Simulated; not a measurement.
The elements of this relaxed trial crystal are hidden behind letters.

```
lattice vectors (Å)
   4.3543    0.0000    0.0000
   0.0000    4.3543    0.0000
   0.0000    0.0000    5.5839
fractional positions
X 0.0000 0.0000 0.0000
X 0.5000 0.5000 0.0000
Z 0.0000 0.5000 0.7333
Z 0.5000 0.0000 0.2667
Z 0.5000 0.5000 0.5000
```

All numbers below come from an electronic-structure code, DFT PBE, scalar-relativistic, plane waves, PAW. Cutoff 420 eV, Γ-centred 10×10×8 mesh (5-atom cell), Gaussian smearing of 0.10 eV, collinear spin.

- Space group: P-4m2 (No. 115)
- Conventional cell: a = 4.354 Å, c = 5.584 Å
- Volume per atom: 21.17 Å³
- Density: 4.78 g/cm³
- Formation energy: +0.22 eV/atom
- Gap on the 10×10×8 mesh of the 5-atom cell: 0 eV (a metal)
- Net moment per atom: 0.10 μB

Energies are uncorrected and count from the elements' standard states at the same level.

Problem. X is a d-block element of period 4 and Z is a p-block element of period 4. Which elements are they?

Solution. X = Ti, Z = Ga, so the formula is Ti2Ga3. Density times volume gives a mean mass of 4.78 × 21.17/1.6605 = 60.9 u per atom, and this set has 61.0 u. Among the elements that the hints allow, noble gases aside, only these give it. Ti on its first site is surrounded by 4 Ga at 2.64 Å and 4 Ti at 3.08 Å; Ti on its second site is surrounded by 6 Ga at 2.64–2.79 Å and 4 Ti at 3.08 Å; Ga on a site of symmetry 2mm is surrounded by 2 Ga at 2.54 Å and 4 Ti at 2.64 Å; 1 more site not described.

The magnetic state reached may not be the lowest. Symmetry constrained the relaxation, so the result can be a saddle point. Another cell of Ti2Ga3 relaxed alike but without spin, in P4/m (a cell as deposited in COD), lies 0.68 eV/atom lower, so this cell isn't the stable form at this level.

Wall-clock times, where recorded: PBE single point (2 runs, 5 atoms), 3.4 to 14 s each; PBE cell relaxation (4 runs, 5 to 10 atoms), 29 s to 5.2 min each. They ran on one thread of Intel Xeon 6975P-C (Granite Rapids). Launch command: `dft run input.yaml --threads 1 --pin off --max-ram 2560MiB --backend cpu --events-out ev --progress --plain --runs-dir out`. Each time covers all that its run computed. The hosts were shared, and the program was a development build.
